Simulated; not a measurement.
IrAs₃ (Im-3): the band gap by level of theory

All numbers come from an electronic-structure code. Non-magnetic throughout; all numbers are computed.

The cell is IrAs₃ (Im-3) from a database structure; cell and atoms were relaxed with r2SCAN. The symmetry is Im-3 (No. 204, cubic); a = 8.515 Å in the conventional setting, 19.29 Å³ an atom. As has 2 Ir at 2.45 Å and 2 As at 2.47–2.59 Å; Ir has 6 As at 2.45 Å.

```xyz
16
Lattice="-4.2573 4.2573 4.2573 4.2573 -4.2573 4.2573 4.2573 4.2573 -4.2573" Properties=species:S:1:pos:R:3 pbc="T T T"
As    2.9621    1.2352    0.0000
As    1.2352    0.0000    5.5525
As    4.2573   -1.2952    3.0221
As    3.0221    4.2573    1.2952
As    0.0000    5.5525    1.2352
As    3.0221    4.2573   -1.2952
As    4.2573    1.2952    3.0221
As    0.0000    2.9621    1.2352
As    1.2352    0.0000    2.9621
As    5.5525    1.2352    0.0000
As   -1.2952    3.0221    4.2573
As    1.2952    3.0221    4.2573
Ir    2.1287    2.1287    2.1287
Ir   -2.1287    2.1287    2.1287
Ir    2.1287   -2.1287    2.1287
Ir    2.1287    2.1287   -2.1287
```

Relaxed lattice by functional, symmetry kept:
```
functional  k mesh  a (Å)  volume (Å³/atom)
       PBE   4×4×4  8.584             19.77
    r2SCAN   4×4×4  8.515             19.29
```

Gaps on the r2SCAN cell, each the least over its mesh and the special points:
```
  level  k mesh  gap (eV)      kind  edges  least direct gap (eV)
    PBE   4×4×4      0.15    direct      Γ                   0.15
PBE+SOC   4×4×4      0.17    direct      Γ                   0.17
 r2SCAN   4×4×4      0.39    direct      Γ                   0.39
  HSE06   4×4×4      0.76  indirect  Γ → P                   0.80
```
All runs use a smearing of 0.02 eV.
Wave cutoffs: 420 eV, 500 eV (r2SCAN).

With HSE06 the valence top lies at Γ and the conduction bottom at P, 0.76 eV higher; the smallest vertical gap, at Γ, is 0.80 eV. Spin-orbit coupling changes the PBE gap by +0.03 eV, to 0.17 eV. With so small a gap spin-orbit coupling can invert the bands, which the size of the gap doesn't show: the edges may have crossed and parted again.

r2SCAN covers 40 % of the step from PBE to HSE06. Spin-orbit coupling moves the least or the direct gap by up to 0.03 eV, so it can be left out where a tenth of an eV counts. The levels disagree on the kind of gap: direct with PBE, PBE+SOC, r2SCAN; indirect with HSE06.

Only the levels marked +SOC include spin-orbit coupling.

Gaps or overlaps of about a tenth of an eV are at the limit of these meshes: between the points read a gap can be smaller or closed.

Run times: 6 timed runs behind this (inputs of 16 atoms) needed 13 s to 5 min of wall time each (median 19 s), on one NVIDIA H100 GPU, with 2 threads of AMD EPYC 7R13 (Zen 3). For example: PBE band structure, 13 s; r2SCAN single point, 19 s; r2SCAN relaxation, 19 s; PBE relaxation, 20 s; HSE06 single point, 5 min. Each time covers all that its run computed. The hosts were shared with other jobs. The program was a development build.
